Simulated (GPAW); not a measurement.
# Cu (Fm-3m) in GPAW: notebook

One crystal, Cu, is run at these levels: PBEsol; tasks: relaxation of cell and atoms.

Program: GPAW 26.7.0. These are calculated values, not measurements. Logs are shortened: lines on timing, memory, paths and dates and some standing lists are left out, and cuts for length are marked. The log counts tension as positive stress, the text compression.

## (1) The structure

The structure is cubic, space group Fm-3m (No. 225). The conventional cell has a = 3.615 Å, b = 3.615 Å, c = 3.615 Å, α = 90.00°, β = 90.00°, γ = 90.00°. Cu (site symmetry m-3m) has 12 Cu at 2.56 Å as nearest neighbours.

## (2) Relaxation of cell and atoms, PBEsol

File run.py:

```python
from ase import Atoms
from ase.filters import FrechetCellFilter
from ase.io import write
from ase.optimize import BFGS
from gpaw import GPAW, PW, setup_paths

setup_paths.insert(0, '.')

atoms = Atoms(['Cu'],
              cell=[[0.0, 1.8075, 1.8075],
                    [1.8075, 0.0, 1.8075],
                    [1.8075, 1.8075, 0.0]],
              scaled_positions=[[0.0, 0.0, 0.0]],
              pbc=True)

calc = GPAW(mode=PW(600),
            xc='PBEsol',
            kpts={'size': (13, 13, 13), 'gamma': True},
            occupations={'name': 'fermi-dirac', 'width': 0.05},
            nbands=14,
            convergence={'density': 1e-05, 'forces': 0.0001},
            maxiter=150,
            txt='gpaw.txt')
atoms.calc = calc
opt = BFGS(FrechetCellFilter(atoms), trajectory='relax.traj', logfile='-')
done = opt.run(fmax=0.02, steps=60)
calc.write('gs.gpw')
write('result.traj', atoms)
print('Converged:', done)
print('Cell:', atoms.cell.cellpar().round(4))
print('Volume:', round(atoms.get_volume(), 4))
print(atoms.get_scaled_positions().round(5))
```

Potentials or basis: PAW data sets generated in the run's folder for this functional, pw.

Run with:

```
gpaw-setup -f PBEsol Cu
OMP_NUM_THREADS=1 python run.py
```

gpaw.txt:

```text
__  _  _
 | _ |_)|_||  |
 |__||  | ||/\| - 26.7.0

Input parameters:
  mode=PW(ecut=600.0),
  convergence={'density': 1e-05, 'forces': 0.0001},
  kpts=MonkhorstPack(size=(13, 13, 13), gamma=True),
  maxiter=150,
  nbands=14,
  occupations=Occupations(name='fermi-dirac', width=0.05),
  xc=XC(name='PBEsol')

Diagonalizing LCAO Hamiltonian
Converting LCAO to pw mode

       Cu

Atoms  # Å, Bohr magnetons
|   | symbol |        x |        y |        z |    initial magnetic moments |
|---|--------|----------|----------|----------|-----------------------------|
| 0 |     Cu | 0.000000 | 0.000000 | 0.000000 | ( 0.0000,  0.0000,  0.0000) |

Unit cell  # Å
| periodic |        x |        y |        z |  lengths |    angles |
|----------|----------|----------|----------|----------|-----------|
|      yes | 0.000000 | 1.807500 | 1.807500 | 2.556191 | 60.000000 |
|      yes | 1.807500 | 0.000000 | 1.807500 | 2.556191 | 60.000000 |
|      yes | 1.807500 | 1.807500 | 0.000000 | 2.556191 | 60.000000 |

Number of symmetries: 48
Symmetry operations  # r_c * U_cc + t_c -> r_c
|    | kind |            matrix            |
|----|------|------------------------------|
|  0 |  σ   |  1, 0, 0,  1, 0,-1,  1,-1, 0 |
|  1 |  C2  |  1, 0, 0,  1,-1, 0,  1, 0,-1 |
|  2 |  E   |  1, 0, 0,  0, 1, 0,  0, 0, 1 |
|  3 |  σ   |  1, 0, 0,  0, 0, 1,  0, 1, 0 |
|  4 |  C4  |  1, 0,-1,  1, 0, 0,  1,-1, 0 |
|  5 |  S6  |  1, 0,-1,  1,-1, 0,  1, 0, 0 |
|  6 |  σ   |  1, 0,-1,  0, 1,-1,  0, 0,-1 |
|  7 |  C3  |  1, 0,-1,  0, 0,-1,  0, 1,-1 |
|  8 |  S6  |  1,-1, 0,  1, 0, 0,  1, 0,-1 |
|  9 |  C4  |  1,-1, 0,  1, 0,-1,  1, 0, 0 |
| 10 |  C3  |  1,-1, 0,  0,-1, 1,  0,-1, 0 |
| 11 |  σ   |  1,-1, 0,  0,-1, 0,  0,-1, 1 |
| 12 |  σ   |  0, 1, 0,  1, 0, 0,  0, 0, 1 |
| 13 |  C4  |  0, 1, 0,  0, 1,-1, -1, 1, 0 |
| 14 |  C3  |  0, 1, 0,  0, 0, 1,  1, 0, 0 |
| 15 |  S6  |  0, 1, 0, -1, 1, 0,  0, 1,-1 |
| 16 |  C2  |  0, 1,-1,  1, 0,-1,  0, 0,-1 |
| 17 |  σ   |  0, 1,-1,  0, 1, 0, -1, 1, 0 |
| 18 |  S4  |  0, 1,-1,  0, 0,-1,  1, 0,-1 |
| 19 |  C4  |  0, 1,-1, -1, 1, 0,  0, 1, 0 |
| 20 |  C3  |  0, 0, 1,  1, 0, 0,  0, 1, 0 |
| 21 |  σ   |  0, 0, 1,  0, 1, 0,  1, 0, 0 |
| 22 |  S6  |  0, 0, 1,  0,-1, 1, -1, 0, 1 |
| 23 |  C4  |  0, 0, 1, -1, 0, 1,  0,-1, 1 |
| 24 |  S4  |  0, 0,-1,  1, 0,-1,  0, 1,-1 |
| 25 |  C3  |  0, 0,-1,  0, 1,-1,  1, 0,-1 |
| 26 |  C2  |  0, 0,-1,  0,-1, 0, -1, 0, 0 |
| 27 |  S6  |  0, 0,-1, -1, 0, 0,  0,-1, 0 |
| 28 |  S4  |  0,-1, 1,  1,-1, 0,  0,-1, 0 |
| 29 |  C4  |  0,-1, 1,  0, 0, 1, -1, 0, 1 |
| 30 |  C2  |  0,-1, 1,  0,-1, 0,  1,-1, 0 |
| 31 |  σ   |  0,-1, 1, -1, 0, 1,  0, 0, 1 |
| 32 |  C3  |  0,-1, 0,  1,-1, 0,  0,-1, 1 |
| 33 |  S6  |  0,-1, 0,  0, 0,-1, -1, 0, 0 |
[... 156 lines left out ...]
Fermi level: 8.023
Eigenvalues  # (at kpt = [0.000, 0.000, 0.000])
| band index |      eig [eV] | occ [0-2] |
|------------|---------------|-----------|
|          0 |        -1.547 |     2.000 |
|          1 |         4.832 |     2.000 |
|          2 |         4.832 |     2.000 |
|          3 |         4.832 |     2.000 |
|          4 |         5.660 |     2.000 |
|          5 |         5.660 |     2.000 |
|          6 |        30.906 |     0.000 |
|          7 |        33.250 |     0.000 |
|          8 |        33.250 |     0.000 |
|          9 |        33.250 |     0.000 |
|         10 |        35.455 |     0.000 |
|         11 |        35.455 |     0.000 |
|         12 |        35.455 |     0.000 |
|         13 |        39.367 |     0.000 |

No gap
No difference between direct/indirect transitions

Stress tensor  # eV/Ang^3
|        x |         y |         z |
|----------|-----------|-----------|
| 0.029591 |  0.000000 |  0.000000 |
| 0.000000 |  0.029591 | -0.000000 |
| 0.000000 | -0.000000 |  0.029591 |

Forces  # eV/Ang
|        x |       y |        z |
|----------|---------|----------|
| -0.00000 | 0.00000 | -0.00000 |  # Cu   0

Interpolating wave functions to new cell

       Cu

Atoms  # Å, Bohr magnetons
|   | symbol |         x |        y |         z |    initial magnetic moments |
|---|--------|-----------|----------|-----------|-----------------------------|
| 0 |     Cu | -0.000000 | 0.000000 | -0.000000 | ( 0.0000,  0.0000,  0.0000) |

Unit cell  # Å
| periodic |         x |         y |        z |  lengths |    angles |
|----------|-----------|-----------|----------|----------|-----------|
|      yes | -0.000000 |  1.798498 | 1.798498 | 2.543461 | 60.000000 |
|      yes |  1.798498 | -0.000000 | 1.798498 | 2.543461 | 60.000000 |
|      yes |  1.798498 |  1.798498 | 0.000000 | 2.543461 | 60.000000 |

Number of symmetries: 48
Symmetry operations  # r_c * U_cc + t_c -> r_c
|    | kind |            matrix            |
|----|------|------------------------------|
|  0 |  σ   |  1, 0, 0,  1, 0,-1,  1,-1, 0 |
|  1 |  C2  |  1, 0, 0,  1,-1, 0,  1, 0,-1 |
|  2 |  E   |  1, 0, 0,  0, 1, 0,  0, 0, 1 |
|  3 |  σ   |  1, 0, 0,  0, 0, 1,  0, 1, 0 |
|  4 |  C4  |  1, 0,-1,  1, 0, 0,  1,-1, 0 |
|  5 |  S6  |  1, 0,-1,  1,-1, 0,  1, 0, 0 |
|  6 |  σ   |  1, 0,-1,  0, 1,-1,  0, 0,-1 |
|  7 |  C3  |  1, 0,-1,  0, 0,-1,  0, 1,-1 |
|  8 |  S6  |  1,-1, 0,  1, 0, 0,  1, 0,-1 |
|  9 |  C4  |  1,-1, 0,  1, 0,-1,  1, 0, 0 |
| 10 |  C3  |  1,-1, 0,  0,-1, 1,  0,-1, 0 |
| 11 |  σ   |  1,-1, 0,  0,-1, 0,  0,-1, 1 |
| 12 |  σ   |  0, 1, 0,  1, 0, 0,  0, 0, 1 |
| 13 |  C4  |  0, 1, 0,  0, 1,-1, -1, 1, 0 |
| 14 |  C3  |  0, 1, 0,  0, 0, 1,  1, 0, 0 |
| 15 |  S6  |  0, 1, 0, -1, 1, 0,  0, 1,-1 |
| 16 |  C2  |  0, 1,-1,  1, 0,-1,  0, 0,-1 |
| 17 |  σ   |  0, 1,-1,  0, 1, 0, -1, 1, 0 |
| 18 |  S4  |  0, 1,-1,  0, 0,-1,  1, 0,-1 |
| 19 |  C4  |  0, 1,-1, -1, 1, 0,  0, 1, 0 |
| 20 |  C3  |  0, 0, 1,  1, 0, 0,  0, 1, 0 |
| 21 |  σ   |  0, 0, 1,  0, 1, 0,  1, 0, 0 |
| 22 |  S6  |  0, 0, 1,  0,-1, 1, -1, 0, 1 |
| 23 |  C4  |  0, 0, 1, -1, 0, 1,  0,-1, 1 |
| 24 |  S4  |  0, 0,-1,  1, 0,-1,  0, 1,-1 |
| 25 |  C3  |  0, 0,-1,  0, 1,-1,  1, 0,-1 |
| 26 |  C2  |  0, 0,-1,  0,-1, 0, -1, 0, 0 |
| 27 |  S6  |  0, 0,-1, -1, 0, 0,  0,-1, 0 |
| 28 |  S4  |  0,-1, 1,  1,-1, 0,  0,-1, 0 |
| 29 |  C4  |  0,-1, 1,  0, 0, 1, -1, 0, 1 |
| 30 |  C2  |  0,-1, 1,  0,-1, 0,  1,-1, 0 |
| 31 |  σ   |  0,-1, 1, -1, 0, 1,  0, 0, 1 |
| 32 |  C3  |  0,-1, 0,  1,-1, 0,  0,-1, 1 |
| 33 |  S6  |  0,-1, 0,  0, 0,-1, -1, 0, 0 |
[... 154 lines left out ...]
Fermi level: 8.220
Eigenvalues  # (at kpt = [0.000, 0.000, 0.000])
| band index |      eig [eV] | occ [0-2] |
|------------|---------------|-----------|
|          0 |        -1.469 |     2.000 |
|          1 |         4.979 |     2.000 |
|          2 |         4.979 |     2.000 |
|          3 |         4.979 |     2.000 |
|          4 |         5.826 |     2.000 |
|          5 |         5.826 |     2.000 |
|          6 |        31.237 |     0.000 |
|          7 |        33.693 |     0.000 |
|          8 |        33.693 |     0.000 |
|          9 |        33.693 |     0.000 |
|         10 |        35.896 |     0.000 |
|         11 |        35.896 |     0.000 |
|         12 |        35.896 |     0.000 |
|         13 |        39.815 |     0.000 |

No gap
No difference between direct/indirect transitions

Stress tensor  # eV/Ang^3
|        x |        y |        z |
|----------|----------|----------|
| 0.015976 | 0.000000 | 0.000000 |
| 0.000000 | 0.015976 | 0.000000 |
| 0.000000 | 0.000000 | 0.015976 |

Forces  # eV/Ang
|        x |       y |       z |
|----------|---------|---------|
| -0.00000 | 0.00000 | 0.00000 |  # Cu   0

Interpolating wave functions to new cell

       Cu

Atoms  # Å, Bohr magnetons
|   | symbol |         x |        y |         z |    initial magnetic moments |
|---|--------|-----------|----------|-----------|-----------------------------|
| 0 |     Cu | -0.000000 | 0.000000 | -0.000000 | ( 0.0000,  0.0000,  0.0000) |

Unit cell  # Å
| periodic |        x |        y |         z |  lengths |    angles |
|----------|----------|----------|-----------|----------|-----------|
|      yes | 0.000000 | 1.788326 |  1.788326 | 2.529075 | 60.000000 |
|      yes | 1.788326 | 0.000000 |  1.788326 | 2.529075 | 60.000000 |
|      yes | 1.788326 | 1.788326 | -0.000000 | 2.529075 | 60.000000 |

Number of symmetries: 48
Symmetry operations  # r_c * U_cc + t_c -> r_c
|    | kind |            matrix            |
|----|------|------------------------------|
|  0 |  σ   |  1, 0, 0,  1, 0,-1,  1,-1, 0 |
|  1 |  C2  |  1, 0, 0,  1,-1, 0,  1, 0,-1 |
|  2 |  E   |  1, 0, 0,  0, 1, 0,  0, 0, 1 |
|  3 |  σ   |  1, 0, 0,  0, 0, 1,  0, 1, 0 |
|  4 |  C4  |  1, 0,-1,  1, 0, 0,  1,-1, 0 |
|  5 |  S6  |  1, 0,-1,  1,-1, 0,  1, 0, 0 |
|  6 |  σ   |  1, 0,-1,  0, 1,-1,  0, 0,-1 |
|  7 |  C3  |  1, 0,-1,  0, 0,-1,  0, 1,-1 |
|  8 |  S6  |  1,-1, 0,  1, 0, 0,  1, 0,-1 |
|  9 |  C4  |  1,-1, 0,  1, 0,-1,  1, 0, 0 |
| 10 |  C3  |  1,-1, 0,  0,-1, 1,  0,-1, 0 |
| 11 |  σ   |  1,-1, 0,  0,-1, 0,  0,-1, 1 |
| 12 |  σ   |  0, 1, 0,  1, 0, 0,  0, 0, 1 |
| 13 |  C4  |  0, 1, 0,  0, 1,-1, -1, 1, 0 |
| 14 |  C3  |  0, 1, 0,  0, 0, 1,  1, 0, 0 |
| 15 |  S6  |  0, 1, 0, -1, 1, 0,  0, 1,-1 |
| 16 |  C2  |  0, 1,-1,  1, 0,-1,  0, 0,-1 |
| 17 |  σ   |  0, 1,-1,  0, 1, 0, -1, 1, 0 |
| 18 |  S4  |  0, 1,-1,  0, 0,-1,  1, 0,-1 |
| 19 |  C4  |  0, 1,-1, -1, 1, 0,  0, 1, 0 |
| 20 |  C3  |  0, 0, 1,  1, 0, 0,  0, 1, 0 |
| 21 |  σ   |  0, 0, 1,  0, 1, 0,  1, 0, 0 |
| 22 |  S6  |  0, 0, 1,  0,-1, 1, -1, 0, 1 |
| 23 |  C4  |  0, 0, 1, -1, 0, 1,  0,-1, 1 |
| 24 |  S4  |  0, 0,-1,  1, 0,-1,  0, 1,-1 |
| 25 |  C3  |  0, 0,-1,  0, 1,-1,  1, 0,-1 |
| 26 |  C2  |  0, 0,-1,  0,-1, 0, -1, 0, 0 |
| 27 |  S6  |  0, 0,-1, -1, 0, 0,  0,-1, 0 |
| 28 |  S4  |  0,-1, 1,  1,-1, 0,  0,-1, 0 |
| 29 |  C4  |  0,-1, 1,  0, 0, 1, -1, 0, 1 |
| 30 |  C2  |  0,-1, 1,  0,-1, 0,  1,-1, 0 |
| 31 |  σ   |  0,-1, 1, -1, 0, 1,  0, 0, 1 |
| 32 |  C3  |  0,-1, 0,  1,-1, 0,  0,-1, 1 |
| 33 |  S6  |  0,-1, 0,  0, 0,-1, -1, 0, 0 |
[... 154 lines left out ...]
Fermi level: 8.448
Eigenvalues  # (at kpt = [0.000, 0.000, 0.000])
| band index |      eig [eV] | occ [0-2] |
|------------|---------------|-----------|
|          0 |        -1.379 |     2.000 |
|          1 |         5.149 |     2.000 |
|          2 |         5.149 |     2.000 |
|          3 |         5.149 |     2.000 |
|          4 |         6.019 |     2.000 |
|          5 |         6.019 |     2.000 |
|          6 |        31.617 |     0.000 |
|          7 |        34.200 |     0.000 |
|          8 |        34.200 |     0.000 |
|          9 |        34.200 |     0.000 |
|         10 |        36.403 |     0.000 |
|         11 |        36.403 |     0.000 |
|         12 |        36.403 |     0.000 |
|         13 |        40.328 |     0.000 |

No gap
No difference between direct/indirect transitions

Stress tensor  # eV/Ang^3
|         x |         y |         z |
|-----------|-----------|-----------|
| -0.000819 |  0.000000 | -0.000000 |
|  0.000000 | -0.000819 | -0.000000 |
| -0.000000 | -0.000000 | -0.000819 |

Forces  # eV/Ang
|       x |       y |        z |
|---------|---------|----------|
| 0.00000 | 0.00000 | -0.00000 |  # Cu   0

# Writing to gs.gpw (mode='')
```

It took 32 s on 1 thread of Arm Neoverse V1, shared host; peak memory 0.16 GiB.

Results:

* Free energy: -4.2344 eV
* Relaxed volume: 11.44 Å³/atom
* Relaxed cell: a = 2.529 Å, b = 2.529 Å, c = 2.529 Å, α = 60.00°, β = 60.00°, γ = 60.00°
* Space group after relaxing (to 0.05 Å): Fm-3m (No. 225)
* Energy gained by relaxing: 5.0 meV/atom
* Ionic steps: 3
* Pressure after relaxing: 0.1 GPa
* Band gap on the k mesh: none (metal or under the smearing width)

Step by step:
| step | energy change (eV) | largest force (eV/Å) | pressure (GPa) | volume (Å³) |
| --- | --- | --- | --- | --- |
| 1 | 0.0000 | 0.0000 | -4.74 | 11.81 |
| 2 | -0.0038 | 0.0000 | -2.56 | 11.63 |
| 3 | -0.0050 | 0.0000 | 0.13 | 11.44 |

Final structure:
```xyz
1
Lattice="0.0000 1.7883 1.7883 1.7883 0.0000 1.7883 1.7883 1.7883 0.0000" Properties=species:S:1:pos:R:3 pbc="T T T"
Cu    0.0000    0.0000    0.0000
```

Levels at points of the mesh, in eV from the Fermi level:
| k point | band 4 | band 5 | band 6 | band 7 | band 8 | band 9 |
| --- | --- | --- | --- | --- | --- | --- |
| (0.00, 0.00, 0.00) | -3.30 | -2.43 | -2.43 | 23.17 | 25.75 | 25.75 |

Caveat: with these Cu and Au data sets, volumes or pressures lay over 1.5 % or 2 GPa off other programs in two to four cells of ten; the real-space grid changes only in steps as the cell moves.

## (3) Relaxation of cell and atoms, PBEsol, target pressure 2 GPa, at which the enthalpy is minimised

run.py: that of step 2 with these lines changed.

```diff
@@ -4,2 +4,3 @@
 from ase.optimize import BFGS
+from ase.units import GPa
 from gpaw import GPAW, PW, setup_paths
@@ -24,3 +25,3 @@
 atoms.calc = calc
-opt = BFGS(FrechetCellFilter(atoms), trajectory='relax.traj', logfile='-')
+opt = BFGS(FrechetCellFilter(atoms, scalar_pressure=2 * GPa), trajectory='relax.traj', logfile='-')
 done = opt.run(fmax=0.02, steps=60)
```

Potentials or basis: PAW data sets generated in the run's folder for this functional, pw.

Run with:

```
gpaw-setup -f PBEsol Cu
OMP_NUM_THREADS=1 python run.py
```

It took 32 s on 1 thread of Arm Neoverse V1, shared host; peak memory 0.16 GiB.

The run converged. Its results:

```yaml
Free_energy: -4.2331 eV
Relaxed_volume: 11.30 Å³/atom
Relaxed_cell: a = 2.519 Å, b = 2.519 Å, c = 2.519 Å, α = 60.00°, β = 60.00°, γ = 60.00°
Space_group_after_relaxing_to_0.05_Å: Fm-3m (No. 225)
Energy_change_on_relaxing_the_enthalpy_is_what_falls: -3.8 meV/atom
Ionic_steps: 3
Pressure_after_relaxing: 2.3 GPa
Band_gap_on_the_k_mesh: none (metal or under the smearing width)
```

Step by step:
```
step  energy change (eV)  largest force (eV/Å)  pressure (GPa)  volume (Å³)
   1              0.0000                0.0000           -4.74        11.81
   2             -0.0047                0.0000           -1.59        11.56
   3             -0.0038                0.0000            2.26        11.30
```

Final structure:
```
CELL_PARAMETERS angstrom
0.00000 1.78089 1.78089
1.78089 0.00000 1.78089
1.78089 1.78089 0.00000
ATOMIC_POSITIONS crystal
Cu 0.00000 0.00000 0.00000
```

Levels at points of the mesh, in eV from the Fermi level:
| k point | band 4 | band 5 | band 6 | band 7 | band 8 | band 9 |
| --- | --- | --- | --- | --- | --- | --- |
| (0.00, 0.00, 0.00) | -3.34 | -2.45 | -2.45 | 23.28 | 25.96 | 25.96 |

Caveat: with these Cu and Au data sets, volumes or pressures lay over 1.5 % or 2 GPa off other programs in two to four cells of ten; the real-space grid changes only in steps as the cell moves.

## (4) Relaxation of cell and atoms, PBEsol, target pressure 5 GPa, at which the enthalpy is minimised

run.py: that of step 3 with these lines changed.

```diff
@@ -25,3 +25,3 @@
 atoms.calc = calc
-opt = BFGS(FrechetCellFilter(atoms, scalar_pressure=2 * GPa), trajectory='relax.traj', logfile='-')
+opt = BFGS(FrechetCellFilter(atoms, scalar_pressure=5 * GPa), trajectory='relax.traj', logfile='-')
 done = opt.run(fmax=0.02, steps=60)
```

Run with:

```
gpaw-setup -f PBEsol Cu
OMP_NUM_THREADS=1 python run.py
```

Run time: 39 s. Hardware: 1 thread of Arm Neoverse V1, shared host; peak memory 0.17 GiB.

Results (log left out):

```
Free energy                                            : -4.2291 eV
Relaxed volume                                         : 11.13 Å³/atom
Relaxed cell                                           : a = 2.506 Å, b = 2.506 Å, c = 2.506 Å, α = 60.00°, β = 60.00°, γ = 60.00°
Space group after relaxing (to 0.05 Å)                 : Fm-3m (No. 225)
Energy change on relaxing (the enthalpy is what falls) : +0.2 meV/atom
Ionic steps                                            : 4
Pressure after relaxing                                : 5.0 GPa
Band gap on the k mesh                                 : none (metal or under the smearing width)
```

Step by step:
```tsv
step	energy change (eV)	largest force (eV/Å)	pressure (GPa)	volume (Å³)
1	0.0000	0.0000	-4.74	11.81
2	-0.0051	0.0000	-0.07	11.45
3	0.0013	0.0000	5.51	11.10
4	0.0002	0.0000	4.98	11.13
```

Final structure:
```yaml
crystal:
  lattice:
    - [0.00000, 1.77208, 1.77208]
    - [1.77208, 0.00000, 1.77208]
    - [1.77208, 1.77208, 0.00000]
  atoms:
    - { symbol: Cu, position: [0.00000, 0.00000, 0.00000] }
```

Levels at points of the mesh, in eV from the Fermi level:
| k point | band 2 | band 3 | band 4 | band 5 | band 6 | band 7 | band 8 | band 9 | band 10 |
| --- | --- | --- | --- | --- | --- | --- | --- | --- | --- |
| (0.00, 0.00, 0.00) | -3.39 | -3.39 | -3.39 | -2.49 | -2.49 | 23.41 | 26.21 | 26.21 | 26.21 |

Caveat: with these Cu and Au data sets, volumes or pressures lay over 1.5 % or 2 GPa off other programs in two to four cells of ten; the real-space grid changes only in steps as the cell moves.

(Continued in part 2 of 2.)
